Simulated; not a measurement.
# Migration of Li in SiC

These are results of DFT PBE, scalar-relativistic, plane waves, PAW, not measurements. Settings: 420 eV cutoff, 2×2×2 k-mesh, shifted by half a step, Gaussian smearing of 0.02 eV, no spin polarisation.

In a supercell of 32 host sites, interstitial Li hops to an equivalent place, moving 3.10 Å between the relaxed ends. Climbing-image nudged elastic band at fixed cell with images 0 (start) to 6 (end), the path measured over all atoms, converged to 0.05 eV/Å; the order of the saddle wasn't checked, and the small cell leaves errors of about a tenth of an eV.

Command:

```bash
dft run input.yaml --threads 4 --pin off --max-ram 10240MiB --backend cpu --events-out ev --progress --plain --runs-dir out
```

Input:

```yaml
crystal:
  lattice:
    - [4.3797259441, 4.3797259441, 4.3797259441]
    - [-4.3797259441, 4.3797259441, -4.3797259441]
    - [-4.3797259441, -4.3797259441, 4.3797259441]
  atoms:
    - { symbol: Si, position: [0.2503214779, -5.36e-08, 2.634e-07] }
    - { symbol: Si, position: [0.2500000883, 0.7500001146, 0.2500003103] }
    - { symbol: Si, position: [0.4908266556, 0.7408272453, -9.587e-07] }
    - { symbol: Si, position: [0.2496769032, 0.4996767151, 0.4996768337] }
    - { symbol: Si, position: [0.4999999464, 0.4999999964, 0.2499998532] }
    - { symbol: Si, position: [0.7500001265, 0.5003233141, 4.09e-08] }
    - { symbol: Si, position: [0.2500002749, 0.2499998982, 0.7500000779] }
    - { symbol: Si, position: [0.4999999997, 0.2499998226, 0.5000002616] }
    - { symbol: Si, position: [0.7499994352, 0.2591731604, 0.2591720387] }
    - { symbol: Si, position: [0.0091720491, 0.2591729111, -7.794e-07] }
    - { symbol: Si, position: [0.4908272765, 1.403e-07, 0.7408270469] }
    - { symbol: Si, position: [0.7500003144, -6.14e-08, 0.5003207694] }
    - { symbol: Si, position: [0.009172389, 1.74e-08, 0.259172164] }
    - { symbol: Si, position: [0.7499992894, 0.7408274934, 0.7408266902] }
    - { symbol: Si, position: [2.544e-07, 0.750000052, 0.5000000869] }
    - { symbol: Si, position: [-1.115e-07, 0.5000000036, 0.7499999421] }
    - { symbol: C, position: [0.4979116541, 0.2505814549, 0.2505817445] }
    - { symbol: C, position: [0.4994185304, -1.212e-07, 0.4973303088] }
    - { symbol: C, position: [0.7499991598, 2.97e-08, 0.250505241] }
    - { symbol: C, position: [0.4994930744, 0.7494936104, 0.7494928566] }
    - { symbol: C, position: [0.7500001906, 0.7494183552, 0.4973300698] }
    - { symbol: C, position: [0.0005814194, 0.7479123994, 0.2505813822] }
    - { symbol: C, position: [0.499418586, 0.4973308, -4.09e-08] }
    - { symbol: C, position: [0.7500000003, 0.4973307755, 0.7494185097] }
    - { symbol: C, position: [0.0020878705, 0.5026692532, 0.5026693448] }
    - { symbol: C, position: [0.2526693797, 0.502669258, 0.2520878074] }
    - { symbol: C, position: [0.7499994633, 0.2505068726, -7.552e-07] }
    - { symbol: C, position: [0.0005818312, 0.2505815233, 0.7479116128] }
    - { symbol: C, position: [0.2526690696, 0.2520875573, 0.5026690425] }
    - { symbol: C, position: [0.0005054673, 1.58e-08, -1.0218e-06] }
    - { symbol: C, position: [0.2473304234, -1.163e-07, 0.7494185356] }
    - { symbol: C, position: [0.2473302065, 0.7494184334, 1.771e-07] }
    - { symbol: Li, position: [0.7499992055, 8.473e-07, -6.852e-07] }
basis:
  ecutwfc: 420
  xc_grid: 2
kpoints:
  mp_grid: { grid: [2, 2, 2], shift: [0.5, 0.5, 0.5] }
hamiltonian:
  xc: pbe
scf:
  occupations: { method: gaussian, width: 0.02 }
output:
  forces: true
neb:
  images: 5
  f_tol: 0.05
  max_iterations: 70
  order_check: false
  final_atoms:
    - { symbol: Si, position: [0.250000862, -0.0091728284, -0.0091720491] }
    - { symbol: Si, position: [0.2499996241, 0.750320455, 0.2499996856] }
    - { symbol: Si, position: [0.500000115, 0.7500000535, 1.115e-07] }
    - { symbol: Si, position: [0.2500005897, 0.5091723857, 0.5091733444] }
    - { symbol: Si, position: [0.5091737253, 0.5091726036, 0.2500005648] }
    - { symbol: Si, position: [0.7499997977, 0.4999998326, -2.544e-07] }
    - { symbol: Si, position: [0.2499998119, 0.2499999305, 0.7503230968] }
    - { symbol: Si, position: [0.5091728638, 0.2499997704, 0.5091727235] }
    - { symbol: Si, position: [0.7503231876, 0.2499999144, 0.2499998735] }
    - { symbol: Si, position: [-0.0091723716, 0.2499997749, -0.009172389] }
    - { symbol: Si, position: [0.5000000263, 2.22e-07, 0.7499999117] }
    - { symbol: Si, position: [0.7499998229, 2.619e-07, 0.5000000003] }
    - { symbol: Si, position: [-0.009171796, -0.0091725993, 0.2500007106] }
    - { symbol: Si, position: [0.7496784684, 0.7496787855, 0.7496785221] }
    - { symbol: Si, position: [5.01e-08, 0.7499999069, 0.5000000536] }
    - { symbol: Si, position: [-3.768e-07, 0.499999803, 0.7499997251] }
    - { symbol: C, position: [0.5005074093, 0.2499997816, 0.2500005367] }
    - { symbol: C, position: [0.5005813484, -0.0020882216, 0.5005814696] }
    - { symbol: C, position: [0.7473307752, -0.0005814906, 0.2499999997] }
    - { symbol: C, position: [0.5020882269, 0.7526699706, 0.7526697935] }
    - { symbol: C, position: [0.7526698008, 0.7526700904, 0.5020883459] }
    - { symbol: C, position: [-0.0005818355, 0.7473298791, 0.2499998094] }
    - { symbol: C, position: [0.5005813827, 0.5005814743, -0.0020878705] }
    - { symbol: C, position: [0.7526694603, 0.5020881122, 0.7526695766] }
    - { symbol: C, position: [-0.002087786, 0.500581373, 0.500581414] }
    - { symbol: C, position: [0.25000087, 0.5005060812, 0.2500008402] }
    - { symbol: C, position: [0.74733098, 0.2499999627, -0.0005814194] }
    - { symbol: C, position: [-0.0005815123, 0.2499999729, 0.7473309304] }
    - { symbol: C, position: [0.250000536, 0.2499997823, 0.5005069256] }
    - { symbol: C, position: [-0.0005054515, -0.0005064891, -0.0005054673] }
    - { symbol: C, position: [0.2499998784, -0.0005815722, 0.7473306203] }
    - { symbol: C, position: [0.2499996921, 0.7473297816, -0.0005818312] }
    - { symbol: Li, position: [1.2500016419, 0.2500001093, 0.2500007945] }
```

Course of the band:

| iteration | largest band force (eV/Å) | climbing image | energies over image 0 (eV) |
| --- | --- | --- | --- |
| 1 | 33.612 | none | 0.000 1.952 8.512 13.519 8.512 1.952 0.000 |
| 2 | 17.674 | none | 0.000 1.360 4.912 7.529 4.912 1.360 0.000 |
| 3 | 8.669 | none | 0.000 1.055 2.805 3.856 2.805 1.055 0.000 |
| 4 | 4.353 | none | 0.000 1.048 2.206 2.615 2.206 1.048 0.000 |
| 5 | 2.145 | none | 0.000 1.086 1.995 1.839 1.995 1.086 0.000 |
| 6 | 1.284 | none | 0.000 1.162 1.943 1.522 1.943 1.161 0.000 |
| 7 | 1.055 | none | 0.000 1.177 1.936 1.469 1.936 1.177 0.000 |
| 8 | 0.469 | 4 | 0.000 1.213 1.925 1.427 1.925 1.213 0.000 |
| 9 | 0.232 | 4 | 0.000 1.282 1.891 1.462 1.955 1.019 0.000 |
| 10 | 0.051 | 4 | 0.000 1.275 1.891 1.441 1.956 1.062 0.000 |
| 11 | 0.028 | 4 | 0.000 1.281 1.886 1.443 1.956 1.058 0.000 |

Final band:

```tsv
image	path (Å)	E − E(0) (eV)	Li x (Å)	Li y (Å)	Li z (Å)	force on Li (eV/Å)
0	0.00	0.000	3.285	3.285	3.285	0.00
1	0.68	1.281	2.920	3.659	3.659	2.36
2	1.36	1.886	2.537	4.048	4.048	0.71
3	2.04	1.443	2.241	4.442	4.442	0.46
4	2.72	1.956	2.639	4.807	4.807	0.00
5	3.32	1.058	2.970	5.149	5.149	2.48
6	3.91	0.000	3.285	5.475	5.475	0.00
```

Barrier 1.96 eV. It took 2.3 min on 4 threads of Intel(R) Xeon(R) 6975P-C (Granite Rapids), on a shared host, peak memory 1.7 GiB.